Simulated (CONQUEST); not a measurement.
A run of CONQUEST 1.3 is set up as follows.

File Conquest_input:

```
IO.Title NbAl3
IO.Coordinates coords.dat
IO.FractionalAtomicCoords T
IO.Iprint 2
IO.Iprint_init 1
General.NumberOfSpecies 2
General.PseudopotentialType hamann
AtomMove.TypeOfRun static
AtomMove.FullStress T
Grid.GridCutoff 120
DM.SolutionMethod diagon
Diag.MPMesh T
Diag.GammaCentred T
Diag.MPMeshX 7
Diag.MPMeshY 7
Diag.MPMeshZ 3
Diag.kT 0.00183747
minE.SCTolerance 1e-6
SC.MaxIters 100
IO.AtomChargeOutput T
%block ChemicalSpeciesLabel
1 92.910 Nb
2 26.980 Al
%endblock
```

Contents of coords.dat:

```
    7.2451454182     0.0000000000     0.0000000000
    0.0000000000     7.2451454182     0.0000000000
    0.0000000000     0.0000000000    16.2231111433
8
  0.4912925000   0.5103285000   0.5021955000 1 T T T
  0.9912925000   0.0103285000   0.0021955000 1 T T T
  0.0261670000   0.5143240000   0.7524320000 2 T T T
  0.5261670000   0.0143240000   0.2524320000 2 T T T
  0.0062535000   0.5004285000   0.2472445000 2 T T T
  0.5062535000   0.0004285000   0.7472445000 2 T T T
  0.0011905000   0.0186965000   0.5039035000 2 T T T
  0.5011905000   0.5186965000   0.0039035000 2 T T T
```

Potentials or basis: PseudoDojo NC PBE, DZP, grid cutoff 120 Ha.

Launch:

```bash
$ Conquest
```

Q: Predict the pressure.

A: 2.6 GPa.

Q: What does it give for the Mulliken charges?

A: Nb -0.03; Al +0.18, +0.16, -0.31 e.

Q: What does it give for the band gap on the k mesh?

A: None (metal or under the smearing width).

Stress tensor (GPa, compression positive):
```
 2.31  0.32  0.29
 0.32  1.85 -0.21
 0.29 -0.21  3.54
```

Caveat: the box holds several primitive cells, so bands are folded and the points are those of the box's own zone; the basis of atomic orbitals isn't converged, which shifts pressures, moduli and gaps.

Cost: the PBE single point behind this took 3.2 min of wall time on one thread of Intel Xeon Platinum 8259CL (Skylake/Cascade Lake). The host was shared, so the time is rough.
